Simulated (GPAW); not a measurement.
# ZrGeTe (P4/nmm) in GPAW: convergence with bands over the usual count

Aim: find how far bands over the usual count must go before the results for ZrGeTe settle, at RPBE. This setting moves, with any that are tied to it; all else stays.

Program: GPAW 26.7.0. These are calculated values, not measurements. Logs are shortened: lines on timing, memory, paths and dates and some standing lists are left out, and cuts for length are marked. The log counts tension as positive stress, the text compression.

## 1. Starting point

The structure is tetragonal, space group P4/nmm (No. 129). The conventional cell has a = 3.866 Å, b = 3.866 Å, c = 8.599 Å, α = 90.00°, β = 90.00°, γ = 90.00°. Around Te (site symmetry 4mm) lie 5 Zr at 2.93 to 3.26 Å. Zr (site symmetry 4mm) has 4 Ge at 2.88 Å and 5 Te at 2.93 to 3.26 Å as nearest neighbours. Ge (site symmetry -4m2) is surrounded by 4 Ge at 2.73 Å and 4 Zr at 2.88 Å.

## 2. With bands over the usual count 0.72

The input, run.py:

```python
from ase import Atoms
from ase.dft.bandgap import bandgap
from ase.io import write
from ase.units import GPa
from gpaw import GPAW, PW

atoms = Atoms(['Te', 'Te', 'Zr', 'Zr', 'Ge', 'Ge'],
              cell=[[3.866, 0.0, 0.0],
                    [0.0, 3.866, 0.0],
                    [0.0, 0.0, 8.599]],
              scaled_positions=[[0.5, 0.0, 0.372],
                                [0.0, 0.5, 0.628],
                                [0.5, 0.0, 0.751],
                                [0.0, 0.5, 0.249],
                                [0.5, 0.5, 0.0],
                                [0.0, 0.0, 0.0]],
              pbc=True)

calc = GPAW(mode=PW(600),
            xc='RPBE',
            kpts={'size': (4, 4, 2), 'gamma': True},
            occupations={'name': 'fermi-dirac', 'width': 0.05},
            nbands=30,
            convergence={'density': 1e-05, 'energy': 1e-05},
            maxiter=100,
            txt='gpaw.txt')
atoms.calc = calc
energy = atoms.get_potential_energy()
forces = atoms.get_forces()
stress = atoms.get_stress()
calc.write('gs.gpw')
write('result.traj', atoms)
print(f'Energy: {energy:.6f} eV')
print('Forces (eV/A):')
print(forces.round(4))
print('Stress (GPa):', (stress / GPa).round(3))
print('Fermi level:', round(calc.get_fermi_level(), 4), 'eV')
print(f'Gap: {bandgap(calc)[0]:.4f} eV, direct: {bandgap(calc, direct=True)[0]:.4f} eV')
```

Potentials or basis: the program's PAW data sets (release 1.2.1) made for this functional, pw.

Run with:

```console
OMP_NUM_THREADS=1 python run.py
```

It took 36 s on 1 thread of Arm Neoverse V1, shared host; peak memory 0.22 GiB.

What came out:

| Property | Result |
| --- | --- |
| Free energy | -32.5530 eV |
| Pressure | 4.7 GPa |
| Largest force | 0.501 eV/Å |
| Band gap on the k mesh | 0.14 eV, direct |

## 3. With bands over the usual count 0.8

Edit run.py of step 2 so:

```diff
@@ -22,3 +22,3 @@
             occupations={'name': 'fermi-dirac', 'width': 0.05},
-            nbands=30,
+            nbands=33,
             convergence={'density': 1e-05, 'energy': 1e-05},
```

Potentials or basis: the program's PAW data sets (release 1.2.1) made for this functional, pw.

Run with:

```console
OMP_NUM_THREADS=1 python run.py
```

It took 39 s on 1 thread of Arm Neoverse V1, shared host; peak memory 0.22 GiB.

It converged, with:

| Quantity | Value |
| --- | --- |
| Free energy | -32.5530 eV |
| Pressure | 4.7 GPa |
| Largest force | 0.501 eV/Å |
| Band gap on the k mesh | 0.14 eV, direct |

## 4. With bands over the usual count 0.9

Edit run.py of step 3 so:

```diff
@@ -22,3 +22,3 @@
             occupations={'name': 'fermi-dirac', 'width': 0.05},
-            nbands=33,
+            nbands=37,
             convergence={'density': 1e-05, 'energy': 1e-05},
```

Run with:

```console
OMP_NUM_THREADS=1 python run.py
```

Wall time 43 s (1 thread of Arm Neoverse V1, shared host); peak memory 0.22 GiB.

It converged, with:

```
Free energy            : -32.5530 eV
Pressure               : 4.7 GPa
Largest force          : 0.501 eV/Å
Band gap on the k mesh : 0.14 eV, direct
```

## 5. With bands over the usual count 1

Edit run.py of step 4 so:

```diff
@@ -22,3 +22,3 @@
             occupations={'name': 'fermi-dirac', 'width': 0.05},
-            nbands=37,
+            nbands=41,
             convergence={'density': 1e-05, 'energy': 1e-05},
```

Run with:

```console
OMP_NUM_THREADS=1 python run.py
```

Run time: 46 s. Hardware: 1 thread of Arm Neoverse V1, shared host; peak memory 0.23 GiB.

Results (log left out):

```yaml
Free_energy: -32.5530 eV
Pressure: 4.7 GPa
Largest_force: 0.501 eV/Å
Band_gap_on_the_k_mesh: 0.14 eV, direct
```

## 6. With bands over the usual count 1.3

Edit run.py of step 5 so:

```diff
@@ -22,3 +22,3 @@
             occupations={'name': 'fermi-dirac', 'width': 0.05},
-            nbands=41,
+            nbands=53,
             convergence={'density': 1e-05, 'energy': 1e-05},
```

Potentials or basis: the program's PAW data sets (release 1.2.1) made for this functional, pw.

Run with:

```console
OMP_NUM_THREADS=1 python run.py
```

Run time: 59 s. Hardware: 1 thread of Arm Neoverse V1, shared host; peak memory 0.24 GiB.

The run converged. Its results:

```
Free energy            : -32.5530 eV
Pressure               : 4.7 GPa
Largest force          : 0.501 eV/Å
Band gap on the k mesh : 0.14 eV, direct
```

## 7. With bands over the usual count 1.7

Edit run.py of step 6 so:

```diff
@@ -22,3 +22,3 @@
             occupations={'name': 'fermi-dirac', 'width': 0.05},
-            nbands=53,
+            nbands=69,
             convergence={'density': 1e-05, 'energy': 1e-05},
```

Run with:

```console
OMP_NUM_THREADS=1 python run.py
```

It took 85 s on 1 thread of Arm Neoverse V1, shared host; peak memory 0.25 GiB.

It converged, with:

```yaml
Free_energy: -32.5530 eV
Pressure: 4.7 GPa
Largest_force: 0.501 eV/Å
Band_gap_on_the_k_mesh: 0.14 eV, direct
```

## 8. With bands over the usual count 2.5

Edit run.py of step 7 so:

```diff
@@ -22,3 +22,3 @@
             occupations={'name': 'fermi-dirac', 'width': 0.05},
-            nbands=69,
+            nbands=102,
             convergence={'density': 1e-05, 'energy': 1e-05},
```

Potentials or basis: the program's PAW data sets (release 1.2.1) made for this functional, pw.

Run with:

```console
OMP_NUM_THREADS=1 python run.py
```

gpaw.txt:

```text
__  _  _
 | _ |_)|_||  |
 |__||  | ||/\| - 26.7.0

Input parameters:
  mode=PW(ecut=600.0),
  convergence={'density': 1e-05, 'energy': 1e-05},
  kpts=MonkhorstPack(size=(4, 4, 2), gamma=True),
  maxiter=100,
  nbands=102,
  occupations=Occupations(name='fermi-dirac', width=0.05),
  xc=XC(name='RPBE')

Diagonalizing LCAO Hamiltonian
Converting LCAO to pw mode
   .--------.
  /|        |
 * |        |
 | |        |
 | |        |
 |Te Zr     |
 | |        |
 | |        |
 | |        |
 |Zr Te     |
 | |        |
 | .--------.
 |/    Ge  /
 Ge-------*

Atoms  # Å, Bohr magnetons
|   | symbol |        x |        y |        z |    initial magnetic moments |
|---|--------|----------|----------|----------|-----------------------------|
| 0 |     Te | 1.933000 | 0.000000 | 3.198828 | ( 0.0000,  0.0000,  0.0000) |
| 1 |     Te | 0.000000 | 1.933000 | 5.400172 | ( 0.0000,  0.0000,  0.0000) |
| 2 |     Zr | 1.933000 | 0.000000 | 6.457849 | ( 0.0000,  0.0000,  0.0000) |
| 3 |     Zr | 0.000000 | 1.933000 | 2.141151 | ( 0.0000,  0.0000,  0.0000) |
| 4 |     Ge | 1.933000 | 1.933000 | 0.000000 | ( 0.0000,  0.0000,  0.0000) |
| 5 |     Ge | 0.000000 | 0.000000 | 0.000000 | ( 0.0000,  0.0000,  0.0000) |

Unit cell  # Å
| periodic |        x |        y |        z |  lengths |    angles |
|----------|----------|----------|----------|----------|-----------|
|      yes | 3.866000 | 0.000000 | 0.000000 | 3.866000 | 90.000000 |
|      yes | 0.000000 | 3.866000 | 0.000000 | 3.866000 | 90.000000 |
|      yes | 0.000000 | 0.000000 | 8.599000 | 8.599000 | 90.000000 |

Number of symmetries: 8
Symmetry operations  # r_c * U_cc + t_c -> r_c
|   | kind |            matrix            |
|---|------|------------------------------|
| 0 |  E   |  1, 0, 0,  0, 1, 0,  0, 0, 1 |
| 1 |  σ   |  1, 0, 0,  0,-1, 0,  0, 0, 1 |
| 2 |  C2  |  0, 1, 0,  1, 0, 0,  0, 0,-1 |
| 3 |  S4  |  0, 1, 0, -1, 0, 0,  0, 0,-1 |
[... 141 lines left out ...]
  History deletion threshold: 6.0
  Fourier metric: weight=20.0, sigma=0.015

occupation numbers:
  Fermi-Dirac:
    width: 0.0500  # eV

poisson solver:
  ecut: 4800.0  # eV

xc functional:
  name: RPBE with 2 nearest neighbor stencil

convergence criteria:
- Maximum integral of absolute [dens]ity change: 1e-05 electrons / valence electron
- Maximum [total energy] change in last 3 cyles: 1e-05 eV / valence electron
- Maximum integral of absolute [eigenst]ate change: 4e-08 eV^2 / valence electron
maximum number of iterations: 100

SCF iterations
|iter     | |      energy | eigst |  dens |
|---------|-|-------------|-------|-------|
|iter:   1| |  -32.432606 | +0.58 |       |
|iter:   2| |  -32.882440 | -1.19 | -1.25 |
|iter:   3| |  -33.157903 | -1.67 | -1.23 |
|iter:   4| |  -32.547975 | -2.40 | -1.28 |
|iter:   5| |  -32.556252 | -3.51 | -1.90 |
|iter:   6| |  -32.548038 | -3.82 | -2.04 |
|iter:   7| |  -32.548452 | -4.82 | -2.57 |
|iter:   8| |  -32.548395c| -5.57 | -3.01 |
|iter:   9| |  -32.548385c| -6.31 | -3.48 |
|iter:  10| |  -32.548386c| -7.88c| -4.34 |
|iter:  11| |  -32.548386c| -8.01c| -4.77 |
|iter:  12| |  -32.548386c| -8.71c| -5.74c|

Converged in 12 steps
Energy contributions relative to reference atoms: (reference = -679608.810188)

Energy contributions:
  Kinetic:          57.119296
  Coulomb:         -53.334808
  Zero:              0.960432
  External:          0.000000
  Xc:              -37.288699
  Entropy:          -0.009213
  Spinorbit:         0.000000
  ----------------------------
  Free energy:     -32.552992
  Extrapolated:    -32.548386

dipole moment: (-43.091131, -43.091131, -55.924596)  # |e|*Ang

Fermi level: 9.633
Eigenvalues  # (at kpt = [0.000, 0.000, 0.000])
| band index |      eig [eV] | occ [0-2] |
|------------|---------------|-----------|
|          0 |       -39.710 |     2.000 |
|        ... |               |           |
|         14 |         6.665 |     2.000 |
|         15 |         6.665 |     2.000 |
|         16 |         7.380 |     2.000 |
|         17 |         7.380 |     2.000 |
|         18 |         7.645 |     2.000 |
|         19 |         8.588 |     2.000 |
[... 8 lines left out ...]
|         28 |        13.025 |     0.000 |
|         29 |        13.781 |     0.000 |
|        ... |               |           |
|        101 |        43.227 |     0.000 |

Gap: 0.143 eV
Transition (v -> c):
  (s=0, k=0, n=21, [0.00, 0.00, 0.00]) -> (s=0, k=0, n=22, [0.00, 0.00, 0.00])
No difference between direct/indirect transitions

Forces  # eV/Ang
|        x |       y |        z |
|----------|---------|----------|
| -0.00000 | 0.00000 |  0.50056 |  # Te   0
|  0.00000 | 0.00000 | -0.50056 |  # Te   1
|  0.00000 | 0.00000 |  0.30046 |  # Zr   2
| -0.00000 | 0.00000 | -0.30046 |  # Zr   3
|  0.00000 | 0.00000 |  0.00000 |  # Ge   4
|  0.00000 | 0.00000 |  0.00000 |  # Ge   5

Stress tensor  # eV/Ang^3
|         x |         y |         z |
|-----------|-----------|-----------|
| -0.033951 |  0.000000 | -0.000000 |
|  0.000000 | -0.033951 |  0.000000 |
| -0.000000 |  0.000000 | -0.019548 |

# Writing to gs.gpw (mode='')
```

stdout:

```text
Energy: -32.548386 eV
Forces (eV/A):
[[-0.      0.      0.5006]
 [ 0.      0.     -0.5006]
 [ 0.      0.      0.3005]
 [-0.      0.     -0.3005]
 [ 0.      0.      0.    ]
 [ 0.      0.      0.    ]]
Stress (GPa): [-5.44  -5.44  -3.132  0.    -0.     0.   ]
Fermi level: 9.6332 eV
Gap: 0.1432 eV, direct: 0.1432 eV
```

Run time: 2.2 min. Hardware: 1 thread of Arm Neoverse V1, shared host; peak memory 0.29 GiB.

Results:

| Property | Result |
| --- | --- |
| Free energy | -32.5530 eV |
| Pressure | 4.7 GPa |
| Largest force | 0.501 eV/Å |
| Band gap on the k mesh | 0.14 eV, direct |

## 9. Summary

```csv
bands over the usual count,"energy less the tightest run, at zero smearing (meV/atom)",SCF cycles,CPU time (s),peak memory (GiB)
0.72,0.00,11,36,0.22
0.8,0.00,11,39,0.22
0.9,0.00,11,43,0.22
1,0.00,11,46,0.23
1.3,0.00,11,59,0.24
1.7,0.00,12,85,0.25
2.5,0.00,12,130,0.29
```

Against the tightest run, the energy stays within 1 meV/atom from 0.72 on. The tightest run that finished is the yardstick and may itself not be fully converged.

Caveats: spin-orbit coupling is left out, which moves the levels of the heavy elements.
